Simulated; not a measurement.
YSb: frozen-core PAW against all-electron methods

```
CELL_PARAMETERS angstrom
0.00000 3.09500 3.09500
3.09500 0.00000 3.09500
3.09500 3.09500 0.00000
ATOMIC_POSITIONS crystal
Y 0.50000 0.50000 0.50000
Sb 0.00000 0.00000 0.00000
```

Atoms are numbered in the order listed.

The conventional cell has a = 6.190 Å, b = 6.190 Å, c = 6.190 Å, α = 90.00°, β = 90.00°, γ = 90.00°. Y (atom 1) is surrounded by 6 Sb at 3.10 Å. Around Sb (atom 2) lie 6 Y at 3.10 Å.

The cell is COD entry 1537612, as deposited and not checked against the literature; nothing was relaxed. It differs from other determinations.

No spin–orbit coupling, which matters for the heavy atoms here.

Levels of theory: DFT, PBEsol, PAW with the program's default frozen-core files, scalar-relativistic; DFT, PBEsol, all-electron LAPW, scalar-relativistic.

For PAW: a Γ-centred 11×11×11 k mesh, Fermi–Dirac smearing of 0.03 eV, cutoff 420 eV, no spin polarisation; the PAW files were made with PBE, and the program remakes their frozen cores for this functional. LAPW targets a basis error of 1 meV/atom. The runs share mesh, smearing and spin set-up. Plane-wave (PAW) pressures include the program's estimate of the Pulay term.

Stress and pressure are positive in compression.

Levels count from the Fermi level.

| quantity | PAW | LAPW |
| --- | --- | --- |
| pressure (GPa) | -2.20 | -2.19 |
| highest filled level at U (eV) | -1.394 | -1.394 |
| lowest empty level at U (eV) | 0.959 | 0.959 |
| highest filled level at X (eV) | -0.525 | -0.525 |
| lowest empty level at X (eV) | 2.462 | 2.463 |
| highest filled level at Γ (eV) | -9.933 | -9.932 |
| lowest empty level at Γ (eV) | 0.669 | 0.669 |

PAW's pressure differs from the LAPW value by about 0.01 GPa or less.

Of two timed runs behind this (inputs of 2 atoms), the shorter needed 6.7 s of wall time and the longer 20 s, on one thread of Arm Neoverse V1. Launch command: `dft run input.yaml --threads 1 --pin off --max-ram 2048MiB --backend cpu --events-out ev --progress --plain --runs-dir out`. The hosts were shared, and the program was a development build.
